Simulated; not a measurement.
# Run times of several calculations on ZrO2

Cell: 12 atoms, space group P2_1/c, a = 5.145 Å, b = 5.207 Å, c = 5.311 Å, α = 90.00°, β = 99.23°, γ = 90.00°.

All runs are DFT with the program on 1 thread of Intel Xeon Platinum 8488C (Sapphire Rapids) (x86_64; 8 cores open to the job, memory cap 3.0 GiB, no GPU), a shared host.

Task: Rank the runs by wall time, shortest first.
A. single point, PBE, gradients read without the response of the cores, 420 eV, 4×4×4 k-points, smearing 0.02 eV
B. relaxation of the ions, PBE, gradients read without the response of the cores, 420 eV, 4×4×4 k-points, smearing 0.02 eV
C. single point at relaxed positions, r2SCAN, gradients read without the response of the cores, 500 eV, 4×4×4 k-points, smearing 0.02 eV

Result: A (14 s, 0.56 GiB), C (28 s, 0.83 GiB), B (46 s, 0.59 GiB).
